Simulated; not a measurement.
# LaTe₃

Level of theory: DFT, r²SCAN, scalar-relativistic, no spin polarisation; plane waves to 500 eV with PAW datasets, 6×6×6 k-mesh, Gaussian smearing of 0.05 eV. The datasets are the program's generated set soft_2.

```xyz
8
Lattice="2.2158 -13.5484 0.0000 2.2158 13.5484 0.0000 0.0000 0.0000 4.4318" Properties=species:S:1:pos:R:3 pbc="T T T"
La    2.2158    8.9366    3.3238
La    2.2158   -8.9366    1.1079
Te    2.2158  -11.5638    3.3238
Te    2.2158   11.5638    1.1079
Te    2.2158   -1.9886    3.3238
Te    2.2158    1.9886    1.1079
Te    2.2158    5.5573    3.3238
Te    2.2158   -5.5573    1.1079
```

The chain of runs began from a structure of the Materials Project database, expanded in volume; all values here are this work's own. Such entries can be computed or ordered models and not known phases.

**Question.** Which orbitals carry the states at the Fermi level, and how many states are there?

**Answer.** Within 0.1 eV of it: Te 5p 86 % (shares among the projected shells). The density of states at the Fermi level is about 2 states/eV per cell, averaged over 0.3 eV.

Density of states (tetrahedra, averaged over 0.5 eV; states/eV per cell of 8 atoms; energy in eV from the Fermi level):

```
E (eV)   DOS
 -5.60   0.4
 -5.10   1.9
 -4.60   2.2
 -4.10   3.7
 -3.60   5.1
 -3.10   6.8
 -2.60   6.3
 -2.10   8.2
 -1.60   9.6
 -1.10   9.2
 -0.60   4.5
 -0.10   2.3
  0.40   1.7
  0.90   1.7
  1.40   2.1
  1.90   4.1
  2.40  26.3
  2.90  34.5
  3.40  11.6
  3.90   8.8
  4.40   7.2
```

These numbers lack spin–orbit coupling. The structure is built of weakly bound layers, and this functional has no dispersion term, so their spacing and all that hangs on it (volume, the soft elastic constants, low modes, dielectric constants) are poorly given.

Timing: a run of the r2SCAN single point behind this (8 atoms in its input) took 3.3 min of wall time on 4 threads of Arm Neoverse V1, with a peak memory of 3.2 GiB. The command was `dft run input.yaml --threads 4 --pin off --max-ram 8192MiB --backend cpu --events-out ev --progress --plain --runs-dir out`. The host was shared, and the program was a development build.
